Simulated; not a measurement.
The following input was run with an electronic-structure code.

```yaml
crystal:
  lattice:
    - [3.1085826329, 0.0, 0.0]
    - [-1.5542913164, 2.8721848233, 0.0]
    - [0.0, 0.0, 8.3265431939]
  atoms:
    - { symbol: Ta, position: [-0.013751621, -0.0275032421, 0.5] }
    - { symbol: In, position: [0.6886451645, 0.377290319, 0.0] }
    - { symbol: S, position: [0.6625532333, 0.3251064565, 0.6862442883] }
    - { symbol: S, position: [0.6625532333, 0.3251064565, 0.3137557117] }
basis:
  ecutwfc: 420
kpoints:
  mp_grid: { grid: [15, 15, 6] }
hamiltonian:
  xc: pbe
scf:
  occupations: { method: gaussian, width: 0.1 }
output:
  forces: true
  stress: true
  eigenvalues: true
```

Run as
```bash
dft run input.yaml --threads 1 --pin off --max-ram 1331MiB --backend cpu --events-out ev --progress --plain --runs-dir out
```

Method: DFT PBE, scalar-relativistic, plane waves, PAW.

Abridged output:

```
Pseudopotentials: kind: paw
Pseudopotential: Ta, paw, valence charge 13, recommended cutoff 420 eV (normal)
Pseudopotential: In, paw, valence charge 13, recommended cutoff 420 eV (normal)
Pseudopotential: S, paw, valence charge 6, recommended cutoff 420 eV (normal)
Functional definition: PBE
Crystal: 4 atoms, lattice volume = 74.343 Å³
Basis set: ecut = 420 eV, 1459 PW (Γ), exchange–correlation on 48×48×120 points (8 copies of the dense FFT grid, shifted against one another)
Bands: 23, of which v1, the nominal top of the filled ones, is band 19 counted from 1 (18 counted from 0)
Symmetry: 4 space group operations
Space group: Amm2 (ITA 38), of the structure as read, at distance tolerance 4.2e-5 Å
k-points: 256 of 1350 (time reversal used)
Initial density: superposition of atomic densities (neutral atoms: chi_scale 0, normalization atom), corrected by the library's trained network
Initial wavefunctions: pseudopotential atomic-orbital guess
Functional: x = pbe(κ = 0.804, μ = 0.21951497), c = pbe(β = 0.06672455)
SCF iter   1: F=—  HF=-17337.332072 eV  |F-HF|=—  |Δ(HF+E_count)|=         —  Δρ=5.22e-3  dr2=6.67e-2  ethr=1.77e-3  ⟨swp⟩=5.4  Hψ=28931  notcnv=0
SCF iter   2: F=—  HF=-17337.325900 eV  |F-HF|=—  |Δ(HF+E_count)|=   6.17e-3  Δρ=2.54e-3  dr2=1.37e-2  ethr=1.76e-4  ⟨swp⟩=1.0  Hψ=7947  notcnv=0
SCF iter   3: F=—  HF=-17337.325919 eV  |F-HF|=—  |Δ(HF+E_count)|=   1.87e-5  Δρ=6.52e-4  dr2=8.13e-4  ethr=3.61e-5  ⟨swp⟩=1.4  Hψ=5998  notcnv=0
SCF iter   4: F=—  HF=-17337.325890 eV  |F-HF|=—  |Δ(HF+E_count)|=   2.89e-5  Δρ=1.56e-4  dr2=4.85e-5  ethr=2.14e-6  ⟨swp⟩=1.9  Hψ=6501  notcnv=0
SCF iter   5: F=—  HF=-17337.325924 eV  |F-HF|=—  |Δ(HF+E_count)|=   3.41e-5  Δρ=4.28e-5  dr2=1.51e-6  ethr=1.28e-7  ⟨swp⟩=2.1  Hψ=7237  notcnv=0
SCF iter   6: F=—  HF=-17337.325925 eV  |F-HF|=—  |Δ(HF+E_count)|=   8.66e-7  Δρ=1.04e-5  dr2=1.42e-7  ethr=3.98e-9  ⟨swp⟩=2.0  Hψ=7963  notcnv=0
SCF iter   7: F=-17337.325925 eV  HF=-17337.325925 eV  |F-HF|=1.36e-9  |Δ(HF+E_count)|=   6.30e-8  Δρ=2.36e-6  dr2=4.91e-9  ethr=2.63e-10  ⟨swp⟩=4.7  Hψ=22485  notcnv=0
SCF 1 converged in 7 iterations: F = -17337.325925 eV  dr2 = 4.91e-9
SCF converged after 7 iterations
Free energy (F): -17337.325925 eV
Harris-Foulkes:  -17337.325925 eV  (|F-HF|=1.36e-9)
Internal energy: -17337.322360 eV  (E = F + TS)
E sigma→0 (E₀):  -17337.324142 eV
Entropy (-TS):   -0.003565 eV (-0.891 meV/atom)
Fermi energy:    12.339240 eV
--- Per-component energies (eV) ---
  E_band       = -140.575752
  E_kinetic    = 832.854260
  E_local      = -2205.193388  (includes V_loc(G=0)·N_el)
  E_nonlocal   = 439.042300
  E_hartree    = 851.667389
  E_xc         = -632.650355
  E_vxc        = -484.486986  (∫ρ·V_xc dr)
  E_paw        = -13752.257076  (= ΣΔE_a)
  E_vpaw       = -426.127167  (= ΣTr[D̂ρ^β])
  E_aug_tail   = 0.000166  (compensation charges beyond the density's cutoff)
  E_ewald      = -2870.785656
  E_smearing   = -0.003565  (= −TS)
--- Forces (eV/Å), atoms counted from 1 ---
  atom   1  Ta     0.00000000     0.44245193     0.00000000
  atom   2  In     0.00000000    -0.00077252     0.00000000
  atom   3  S      0.00000000    -0.22084324     0.31775682
  atom   4  S      0.00000000    -0.22084324    -0.31775682
--- Stress (GPa, compression-positive) ---
       14.693067       0.000000       0.000000
        0.000000       6.537831       0.000000
        0.000000       0.000000      14.514609
  P = ⅓ Tr σ = 11.9152 GPa (119.152 kbar)
--- Band table (eV; the first three rows and the last of 256) ---
  k-point 0: bands = ["-55.5499", "-22.2358", "-22.0284", "-21.9011", "-3.4196", "-2.5935", "-2.4490", "-2.4440", "-2.3171", "-2.2682", "-1.6622", "3.1964", "7.1093", "7.8591", "8.9786", "9.6375", "9.9757", "10.8261", "13.0985", "14.5309", "15.1773", "15.2561", "15.5358"]
  k-point 1: bands = ["-55.5499", "-22.2358", "-22.0284", "-21.9011", "-3.3768", "-2.5998", "-2.5423", "-2.4440", "-2.3143", "-2.2683", "-1.6186", "3.3445", "6.3195", "8.7142", "8.9836", "9.6400", "9.9715", "10.8214", "12.8296", "14.5490", "15.1711", "15.2438", "15.5571"]
  k-point 2: bands = ["-55.5499", "-22.2358", "-22.0284", "-21.9011", "-3.2580", "-2.7647", "-2.5875", "-2.4440", "-2.3126", "-2.2683", "-1.5496", "3.7641", "5.3570", "8.9824", "9.6451", "9.8658", "9.9830", "10.8119", "12.0992", "14.5875", "15.1557", "15.2234", "15.5957"]
  k-point 255: bands = ["-55.5230", "-22.3605", "-22.1604", "-22.1372", "-2.6556", "-2.5344", "-2.5046", "-2.3828", "-2.2113", "-1.1939", "-0.6532", "5.9768", "6.3739", "6.7733", "6.8953", "8.7696", "8.8881", "10.6137", "11.5365", "13.9023", "14.1625", "15.1769", "16.5493"]
```

Self-consistency was reached.

Spin–orbit coupling is left out, which can shift energies with elements as heavy as these.

The PBE single point behind this (4 atoms in its input) took 19 s of wall time on one thread (processor not recorded). The program was a development build.
